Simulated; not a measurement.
## CsLuS2: equation of state with PBE

Crystal: CsLuS2.

```
Lu Cs S
1.0
     1.99402    1.15125    8.04513
    -1.99402    1.15125    8.04513
     0.00000   -2.30249    8.04513
Lu Cs S
1 1 2
Direct
  0.50000 0.50000 0.50000
  0.00000 0.00000 0.00000
  0.22592 0.22592 0.22592
  0.77408 0.77408 0.77408
```

The cell comes from a database or a generator and needn't be the stable form of this composition.

```yaml
Program: an electronic-structure code
Task: equation of state
Functional: PBE
Potentials_or_basis: built-in PAW
Cutoff: 420 eV
Density_cutoff: 1680 eV
k_mesh: 8 × 8 × 8
Occupations: fermi-dirac, width 0.05 eV
Spin: no spin polarisation
```

- Equilibrium volume: 28.28 Å³/atom
- Bulk modulus at fixed shape and positions: 50 GPa
- Pressure derivative of the bulk modulus: 4.1

Energy against volume, from the lowest point:
```tsv
volume (Å³/atom)	energy (meV/atom)
26.040	31.84
26.595	17.41
27.149	7.59
27.703	1.92
28.257	0.00
28.811	1.48
29.365	6.02
```

All runs of the series together: 52 s on 2 threads of Intel(R) Xeon(R) Processor @ 2.70GHz, on a shared host.

Caveat: the cell was scaled at fixed shape and fractional positions, which overstates the stiffness of a crystal with free parameters, most of all of layers and chains. Spin-orbit coupling is left out, which matters for the levels of Cs, Lu.
